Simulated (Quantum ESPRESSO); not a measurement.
# InRh (Pm-3m) in Quantum ESPRESSO: reference runs

Aim: a first look at InRh with PBEsol, on the cell as given and on a disturbed one.

Program: Quantum ESPRESSO 7.5. These are calculated values, not measurements. Logs are shortened: lines on timing, memory, paths and dates and some standing lists are left out, and cuts for length are marked.

### Step 1. The structure

Symmetry: Pm-3m, No. 221, cubic system. Conventional cell: a = 3.196 Å, b = 3.196 Å, c = 3.196 Å, α = 90.00°, β = 90.00°, γ = 90.00°. In (site symmetry m-3m) has 8 Rh at 2.77 Å as nearest neighbours. Rh (site symmetry m-3m) is surrounded by 8 In at 2.77 Å.

### Step 2. Single point, PBEsol

pw.in

```
&CONTROL
  calculation = 'scf'
  prefix = 'pwscf'
  outdir = './tmp'
  pseudo_dir = './pseudo'
  tprnfor = .true.
  tstress = .true.
  disk_io = 'low'
/
&SYSTEM
  ibrav = 0
  nat = 2
  ntyp = 2
  ecutwfc = 56
  ecutrho = 448
  nbnd = 21
  occupations = 'smearing'
  smearing = 'fd'
  degauss = 0.00367493
/
&ELECTRONS
  conv_thr = 4d-10
  electron_maxstep = 120
  mixing_beta = 0.5
/
ATOMIC_SPECIES
In   114.8180 in_pbesol_v1.4.uspp.F.UPF
Rh   102.9055 rh_pbesol_v1.4.uspp.F.UPF
CELL_PARAMETERS angstrom
   3.1960000000    0.0000000000    0.0000000000
   0.0000000000    3.1960000000    0.0000000000
   0.0000000000    0.0000000000    3.1960000000
ATOMIC_POSITIONS crystal
In     0.5000000000    0.5000000000    0.5000000000
Rh     0.0000000000    0.0000000000    0.0000000000
K_POINTS automatic
8 8 8 0 0 0
```

pp_density.in

```
&INPUTPP
  prefix = 'pwscf'
  outdir = './tmp'
  filplot = 'density.dat'
  plot_num = 0
/
&PLOT
  nfile = 1
  filepp(1) = 'density.dat'
  iflag = 3
  output_format = 6
  fileout = 'density.cube'
/
```

pp_potential.in

```
&INPUTPP
  prefix = 'pwscf'
  outdir = './tmp'
  filplot = 'potential.dat'
  plot_num = 11
/
&PLOT
  nfile = 1
  filepp(1) = 'potential.dat'
  iflag = 3
  output_format = 6
  fileout = 'potential.cube'
/
```

Potentials or basis: GBRV 1.5 PBEsol.

Launch:

```
OMP_NUM_THREADS=1 mpirun -n 2 pw.x -nk 2 -in pw.in > pw.out
OMP_NUM_THREADS=1 mpirun -n 1 pp.x -in pp_density.in > pp_density.out
OMP_NUM_THREADS=1 mpirun -n 1 pp.x -in pp_potential.in > pp_potential.out
```

pw.out:

```text
This program is part of the open-source Quantum ESPRESSO suite
     for quantum simulation of materials; please cite
[... 6 lines left out ...]
     using ibrav=0 with symmetry is DISCOURAGED, use correct ibrav instead

     K-points division:     npool     =       2
     Subspace diagonalization in iterative solution of the eigenvalue problem:
     a serial algorithm will be used

     G-vector sticks info
     --------------------
     sticks:   dense  smooth     PW     G-vecs:    dense   smooth      PW
     Sum        1305     657    197                35273    12533    2109

     Using Slab Decomposition

     bravais-lattice index     =            0
     lattice parameter (alat)  =       6.0396  a.u.
     unit-cell volume          =     220.3012 (a.u.)^3
     number of atoms/cell      =            2
     number of atomic types    =            2
     number of electrons       =        28.00
     number of Kohn-Sham states=           21
     kinetic-energy cutoff     =      56.0000  Ry
     charge density cutoff     =     448.0000  Ry
     scf convergence threshold =      4.0E-10
     mixing beta               =       0.5000
     number of iterations used =            8  plain     mixing
     Exchange-correlation= SLA  PW   PSX  PSC
                           (   1   4  10   8   0   0   0)

     celldm(1)=   6.039565  celldm(2)=   0.000000  celldm(3)=   0.000000
     celldm(4)=   0.000000  celldm(5)=   0.000000  celldm(6)=   0.000000

     crystal axes: (cart. coord. in units of alat)
               a(1) = (   1.000000   0.000000   0.000000 )
               a(2) = (   0.000000   1.000000   0.000000 )
               a(3) = (   0.000000   0.000000   1.000000 )

     reciprocal axes: (cart. coord. in units 2 pi/alat)
               b(1) = (  1.000000  0.000000  0.000000 )
               b(2) = (  0.000000  1.000000  0.000000 )
               b(3) = (  0.000000  0.000000  1.000000 )

     PseudoPot. # 1 for In read from file:
     in_pbesol_v1.4.uspp.F.UPF
     Pseudo is Ultrasoft + core correction, Zval = 13.0
     Generated by new atomic code, or converted to UPF format
     Using radial grid of  889 points,  6 beta functions with:
                l(1) =   0
                l(2) =   0
                l(3) =   1
                l(4) =   1
                l(5) =   2
                l(6) =   2
     Q(r) pseudized with  6 coefficients,  rinner =    1.400   1.400   1.400
                                                       1.400   1.400

     PseudoPot. # 2 for Rh read from file:
     rh_pbesol_v1.4.uspp.F.UPF
     Pseudo is Ultrasoft + core correction, Zval = 15.0
     Generated by new atomic code, or converted to UPF format
     Using radial grid of  969 points,  7 beta functions with:
                l(1) =   0
                l(2) =   0
                l(3) =   1
                l(4) =   1
                l(5) =   2
                l(6) =   2
                l(7) =   2
     Q(r) pseudized with  8 coefficients,  rinner =    1.200   1.200   1.200
                                                       1.200   1.200

     atomic species   valence    mass     pseudopotential
     In               13.00   114.81800     In( 1.00)
     Rh               15.00   102.90550     Rh( 1.00)

     48 Sym. Ops., with inversion, found

   Cartesian axes

     site n.     atom                  positions (alat units)
         1        In     tau(   1) = (   0.5000000   0.5000000   0.5000000  )
         2        Rh     tau(   2) = (   0.0000000   0.0000000   0.0000000  )

     number of k points=    35  Fermi-Dirac smearing, width (Ry)=  0.0037
                       cart. coord. in units 2pi/alat
        k(    1) = (   0.0000000   0.0000000   0.0000000), wk =   0.0039062
        k(    2) = (   0.0000000   0.0000000   0.1250000), wk =   0.0234375
        k(    3) = (   0.0000000   0.0000000   0.2500000), wk =   0.0234375
        k(    4) = (   0.0000000   0.0000000   0.3750000), wk =   0.0234375
        k(    5) = (   0.0000000   0.0000000  -0.5000000), wk =   0.0117188
        k(    6) = (   0.0000000   0.1250000   0.1250000), wk =   0.0468750
[... 27 lines left out ...]
        k(   34) = (   0.3750000  -0.5000000  -0.5000000), wk =   0.0234375
        k(   35) = (  -0.5000000  -0.5000000  -0.5000000), wk =   0.0039062

     Dense  grid:    35273 G-vectors     FFT dimensions: (  45,  45,  45)

     Smooth grid:    12533 G-vectors     FFT dimensions: (  30,  30,  30)

     Initial potential from superposition of free atoms

     starting charge      25.9999, renormalised to      28.0000

     negative rho (up, down):  5.616E-02 0.000E+00
     Starting wfcs are   21 randomized atomic wfcs

     Self-consistent Calculation

     iteration #  1     ecut=    56.00 Ry     beta= 0.50
     Davidson diagonalization with overlap
     ethr =  1.00E-02,  avg # of iterations =  4.2

     negative rho (up, down):  5.842E-02 0.000E+00

     total energy              =    -303.21196395 Ry
     estimated scf accuracy    <       3.58776934 Ry

     iteration #  2     ecut=    56.00 Ry     beta= 0.50
     Davidson diagonalization with overlap
     ethr =  1.00E-02,  avg # of iterations =  2.0

     negative rho (up, down):  5.442E-02 0.000E+00

     total energy              =    -303.96631281 Ry
     estimated scf accuracy    <       2.00913323 Ry
[... 64 lines left out ...]
     iteration # 10     ecut=    56.00 Ry     beta= 0.50
     Davidson diagonalization with overlap
     ethr =  7.96E-11,  avg # of iterations =  2.1

     negative rho (up, down):  5.284E-02 0.000E+00

     total energy              =    -304.41500302 Ry
     estimated scf accuracy    <          1.0E-09 Ry

     iteration # 11     ecut=    56.00 Ry     beta= 0.50
     Davidson diagonalization with overlap
     ethr =  3.63E-12,  avg # of iterations =  2.4

     negative rho (up, down):  5.284E-02 0.000E+00

     End of self-consistent calculation

          k = 0.0000 0.0000 0.0000 (  1551 PWs)   bands (ev):

   -28.4352 -28.4352 -28.4352   2.6996   2.6996   3.2083   3.2083   3.2083
     7.1210  14.2438  14.2438  16.4150  16.4150  16.4150  22.1767  22.1767
    22.1767  28.5111  29.4230  29.4230  32.6217

          k = 0.0000 0.0000 0.1250 (  1555 PWs)   bands (ev):

   -28.4452 -28.4345 -28.4345   2.7116   2.7635   3.1902   3.1902   3.2147
     7.3893  14.2395  14.2696  16.1390  16.1390  16.3961  20.8097  22.7818
    22.7818  28.8405  29.1829  30.8599  32.6366

          k = 0.0000 0.0000 0.2500 (  1554 PWs)   bands (ev):

   -28.4692 -28.4327 -28.4327   2.7405   2.9170   3.1469   3.1469   3.2302
     8.1865  14.0723  14.2287  15.5955  15.5955  16.3505  18.7759  24.3116
    24.3116  28.6278  28.8041  32.5366  33.1795
[... 175 lines left out ...]
          k = 0.3750 0.3750-0.5000 (  1546 PWs)   bands (ev):

   -28.4911 -28.4807 -28.4807   2.8729   2.9110   2.9280   3.3573   3.4334
    12.2490  13.1336  13.1839  16.4977  16.8263  18.7593  19.3655  20.1008
    23.0268  23.4734  24.0213  26.0148  27.4955

          k = 0.3750-0.5000-0.5000 (  1568 PWs)   bands (ev):

   -28.4902 -28.4902 -28.4799   2.8678   2.9061   2.9061   3.3956   3.4767
    12.5154  13.0102  13.0102  16.6769  17.1674  18.4689  20.4559  20.4559
    21.6066  23.6051  24.8738  24.8738  25.8068

          k =-0.5000-0.5000-0.5000 (  1568 PWs)   bands (ev):

   -28.4894 -28.4894 -28.4894   2.8858   2.8858   2.8858   3.4783   3.4783
    12.8314  12.8314  12.8314  17.1763  17.1763  17.8927  21.9396  21.9396
    21.9396  23.2961  23.2961  23.2961  24.4797

     the Fermi energy is    17.6468 ev

!    total energy              =    -304.41500302 Ry
     estimated scf accuracy    <          3.4E-12 Ry
     smearing contrib. (-TS)   =      -0.00078154 Ry
     internal energy E=F+TS    =    -304.41422148 Ry

     The total energy is F=E-TS. E is the sum of the following terms:
     one-electron contribution =     -52.76767804 Ry
     hartree contribution      =      52.65155828 Ry
     xc contribution           =     -67.41840795 Ry
     ewald contribution        =    -236.87969376 Ry

     convergence has been achieved in  11 iterations

     negative rho (up, down):  5.284E-02 0.000E+00

     Forces acting on atoms (cartesian axes, Ry/au):

     atom    1 type  1   force =     0.00000000    0.00000000    0.00000000
     atom    2 type  2   force =     0.00000000    0.00000000    0.00000000

     Total force =     0.000000     Total SCF correction =     0.000000

     Computing stress (Cartesian axis) and pressure

     negative rho (up, down):  5.284E-02 0.000E+00
          total   stress  (Ry/bohr**3)                   (kbar)     P=      -18.09
  -0.00012299   0.00000000   0.00000000          -18.09        0.00        0.00
   0.00000000  -0.00012299   0.00000000            0.00      -18.09        0.00
   0.00000000   0.00000000  -0.00012299            0.00        0.00      -18.09

=------------------------------------------------------------------------------=
   JOB DONE.
=------------------------------------------------------------------------------=
```

pp_potential.out:

```text
This program is part of the open-source Quantum ESPRESSO suite
     for quantum simulation of materials; please cite
         "P. Giannozzi et al., J. Phys.:Condens. Matter 21 395502 (2009);
         "P. Giannozzi et al., J. Phys.:Condens. Matter 29 465901 (2017);
         "P. Giannozzi et al., J. Chem. Phys. 152 154105 (2020);
     in publications or presentations arising from this work. More details at

     IMPORTANT: XC functional enforced from input :
     Exchange-correlation= PBESOL
                           (   1   4  10   8   0   0   0)
     Any further DFT definition will be discarded
     Please, verify this is what you really want

     G-vector sticks info
     --------------------
     sticks:   dense  smooth     PW     G-vecs:    dense   smooth      PW
     Sum        1305     657    197                35273    12533    2109

     Using Slab Decomposition

     negative rho (up, down):  5.284E-02 0.000E+00

     Calling punch_plot, plot_num =  11
     Writing data to file  potential.dat
     Reading data from file  potential.dat

     Writing data to be plotted to file potential.cube
     Plot Type: 3D                     Output format: Gaussian cube

=------------------------------------------------------------------------------=
   JOB DONE.
=------------------------------------------------------------------------------=
```

It took 29 s on 2 MPI ranks of Arm Neoverse N1, shared host; peak memory 0.3 GiB.

What came out:

```
Free energy            : -4141.7771 eV
Pressure               : -1.8 GPa
Band gap on the k mesh : none (metal or under the smearing width)
```

### Step 3. Single point, PBEsol (atoms moved at random, drawn with an rms of 0.05 Å)

Changes to pw.in since step 2:

```diff
@@ -7,3 +7,3 @@
   tstress = .true.
-  disk_io = 'low'
+  disk_io = 'nowf'
 /
@@ -33,4 +33,4 @@
 ATOMIC_POSITIONS crystal
-In     0.5000000000    0.5000000000    0.5000000000
-Rh     0.0000000000    0.0000000000    0.0000000000
+In     0.4790100000    0.4943350000    0.4848210000
+Rh    -0.0032890000   -0.0131510000   -0.0054420000
 K_POINTS automatic
```

Potentials or basis: GBRV 1.5 PBEsol.

Launch:

```
OMP_NUM_THREADS=1 mpirun -n 2 pw.x -nk 2 -in pw.in > pw.out
```

pw.out:

```text
This program is part of the open-source Quantum ESPRESSO suite
     for quantum simulation of materials; please cite
         "P. Giannozzi et al., J. Phys.:Condens. Matter 21 395502 (2009);
         "P. Giannozzi et al., J. Phys.:Condens. Matter 29 465901 (2017);
         "P. Giannozzi et al., J. Chem. Phys. 152 154105 (2020);
     in publications or presentations arising from this work. More details at

     K-points division:     npool     =       2
     Subspace diagonalization in iterative solution of the eigenvalue problem:
     a serial algorithm will be used

     G-vector sticks info
     --------------------
     sticks:   dense  smooth     PW     G-vecs:    dense   smooth      PW
     Sum        1305     657    197                35273    12533    2109

     Using Slab Decomposition

     bravais-lattice index     =            0
     lattice parameter (alat)  =       6.0396  a.u.
     unit-cell volume          =     220.3012 (a.u.)^3
     number of atoms/cell      =            2
     number of atomic types    =            2
     number of electrons       =        28.00
     number of Kohn-Sham states=           21
     kinetic-energy cutoff     =      56.0000  Ry
     charge density cutoff     =     448.0000  Ry
     scf convergence threshold =      4.0E-10
     mixing beta               =       0.5000
     number of iterations used =            8  plain     mixing
     Exchange-correlation= SLA  PW   PSX  PSC
                           (   1   4  10   8   0   0   0)

[... 44 lines left out ...]
     Rh               15.00   102.90550     Rh( 1.00)

     No symmetry found

   Cartesian axes

     site n.     atom                  positions (alat units)
         1        In     tau(   1) = (   0.4790100   0.4943350   0.4848210  )
         2        Rh     tau(   2) = (  -0.0032890  -0.0131510  -0.0054420  )

     number of k points=   260  Fermi-Dirac smearing, width (Ry)=  0.0037

     Number of k-points >= 100: set verbosity='high' to print them.

     Dense  grid:    35273 G-vectors     FFT dimensions: (  45,  45,  45)

     Smooth grid:    12533 G-vectors     FFT dimensions: (  30,  30,  30)

     Initial potential from superposition of free atoms

     starting charge      25.9999, renormalised to      28.0000

     negative rho (up, down):  5.758E-02 0.000E+00
     Starting wfcs are   21 randomized atomic wfcs

     Self-consistent Calculation

     iteration #  1     ecut=    56.00 Ry     beta= 0.50
     Davidson diagonalization with overlap
     ethr =  1.00E-02,  avg # of iterations =  4.2

     negative rho (up, down):  5.872E-02 0.000E+00
[... 85 lines left out ...]
     iteration # 11     ecut=    56.00 Ry     beta= 0.50
     Davidson diagonalization with overlap
     ethr =  2.29E-12,  avg # of iterations =  1.8

     negative rho (up, down):  5.416E-02 0.000E+00

     End of self-consistent calculation

     Number of k-points >= 100: set verbosity='high' to print the bands.

     the Fermi energy is    17.6456 ev

!    total energy              =    -304.41393914 Ry
     estimated scf accuracy    <          9.6E-11 Ry
     smearing contrib. (-TS)   =      -0.00078134 Ry
     internal energy E=F+TS    =    -304.41315780 Ry

     The total energy is F=E-TS. E is the sum of the following terms:
     one-electron contribution =     -52.88719948 Ry
     hartree contribution      =      52.71142763 Ry
     xc contribution           =     -67.42048804 Ry
     ewald contribution        =    -236.81689792 Ry

     convergence has been achieved in  11 iterations

     negative rho (up, down):  5.416E-02 0.000E+00

     Forces acting on atoms (cartesian axes, Ry/au):

     atom    1 type  1   force =     0.01345757   -0.00575893    0.00747718
     atom    2 type  2   force =    -0.01345757    0.00575893   -0.00747718

     Total force =     0.023246     Total SCF correction =     0.000007

     Computing stress (Cartesian axis) and pressure

     negative rho (up, down):  5.416E-02 0.000E+00
          total   stress  (Ry/bohr**3)                   (kbar)     P=      -14.79
  -0.00010840  -0.00001280   0.00001662          -15.95       -1.88        2.45
  -0.00001280  -0.00009563  -0.00000711           -1.88      -14.07       -1.05
   0.00001662  -0.00000711  -0.00009758            2.45       -1.05      -14.35

=------------------------------------------------------------------------------=
   JOB DONE.
=------------------------------------------------------------------------------=
```

It took 1.9 min on 2 MPI ranks of Arm Neoverse N1, shared host; peak memory 0.4 GiB.

Results:

- Free energy: -4141.7626 eV
- Pressure: -1.5 GPa
- Largest force: 0.423 eV/Å
- Band gap on the k mesh: none (metal or under the smearing width)

Forces on the atoms (eV/Å):
```
In   0.346 -0.148  0.192
Rh  -0.346  0.148 -0.192
```

Stress tensor (GPa, compression positive):
```
-1.59 -0.19  0.24
-0.19 -1.41 -0.10
 0.24 -0.10 -1.44
```
